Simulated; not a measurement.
Geometry optimisation: input, command and trajectory.

```yaml
crystal:
  lattice:
    - [1.2566514629, 0.7255280603, 4.1361784301]
    - [-1.2566514629, 0.7255280603, 4.1361784301]
    - [0.0, -1.4510561207, 4.1361784301]
  atoms:
    - { symbol: Cu, position: [0.0, 0.0, 0.0] }
    - { symbol: Ni, position: [0.5, 0.5, 0.5] }
basis:
  ecutwfc: 420
kpoints:
  mp_grid: { grid: [21, 21, 21] }
hamiltonian:
  xc: pbe
  dispersion: d3bj
scf:
  occupations: { method: gaussian, width: 0.1 }
output:
  forces: true
  stress: true
  eigenvalues: true
  write_density: true
  write_potential: true
  elf: true
  volumetric_format: npy
relax:
  adjacent_minimum: "off"
  f_tol: 0.005
  max_steps: 50
  cell: { stress_tol: 0.05 }
```

```bash
dft run input.yaml --threads 1 --pin off --max-ram 2560MiB --backend cpu --events-out ev --progress --plain --runs-dir out
```

Level of theory: DFT PBE+D3(BJ), scalar-relativistic, plane waves, PAW.

Of 5 frames 5 are shown, positions in Å and forces in eV/Å; the SCF threshold varies from step to step. Steps run on the plane waves of an earlier cell, with a Pulay correction in the pressure. The basis is chosen afresh for the last frame, the zero of the energies, and at times for earlier ones too; energy and pressure step there, also at an unchanged geometry.

```xyz
2
Lattice="1.2567 0.7255 4.1362 -1.2567 0.7255 4.1362 0.0000 -1.4511 4.1362" Properties=species:S:1:pos:R:3:forces:R:3 pbc="T T T" step=1 free_energy_over_end_meV_per_atom=11.94 pressure_GPa=-7.57
Cu    0.0000    0.0000    0.0000    0.0000    0.0000    0.0000
Ni    0.0000    0.0000    6.2043    0.0000    0.0000    0.0000
2
Lattice="1.2476 0.7203 4.1043 -1.2476 0.7203 4.1043 0.0000 -1.4406 4.1043" Properties=species:S:1:pos:R:3:forces:R:3 pbc="T T T" step=2 free_energy_over_end_meV_per_atom=2.77 pressure_GPa=-3.96
Cu    0.0000    0.0000    0.0000    0.0000    0.0000    0.0000
Ni    0.0000    0.0000    6.1565    0.0000    0.0000    0.0000
2
Lattice="1.2379 0.7147 4.0709 -1.2379 0.7147 4.0709 0.0000 -1.4293 4.0709" Properties=species:S:1:pos:R:3:forces:R:3 pbc="T T T" step=3 free_energy_over_end_meV_per_atom=-0.35 pressure_GPa=0.43
Cu    0.0000    0.0000    0.0000    0.0000    0.0000    0.0000
Ni    0.0000    0.0000    6.1064    0.0000    0.0000    0.0000
2
Lattice="1.2388 0.7152 4.0743 -1.2388 0.7152 4.0743 0.0000 -1.4304 4.0743" Properties=species:S:1:pos:R:3:forces:R:3 pbc="T T T" step=4 free_energy_over_end_meV_per_atom=-0.36 pressure_GPa=-0.02
Cu    0.0000    0.0000    0.0000    0.0000    0.0000    0.0000
Ni    0.0000    0.0000    6.1115    0.0000    0.0000    0.0000
2
Lattice="1.2388 0.7152 4.0743 -1.2388 0.7152 4.0743 0.0000 -1.4304 4.0743" Properties=species:S:1:pos:R:3:forces:R:3 pbc="T T T" step=5 free_energy_over_end_meV_per_atom=0.00 pressure_GPa=0.03
Cu    0.0000    0.0000    0.0000    0.0000    0.0000    0.0000
Ni    0.0000    0.0000    6.1115    0.0000    0.0000    0.0000
```

Time: 2.9 min on 1 thread of Arm Neoverse V1, on a shared host, peak memory 0.69 GiB.

Spin polarisation was left out, and a magnetic state may lie lower.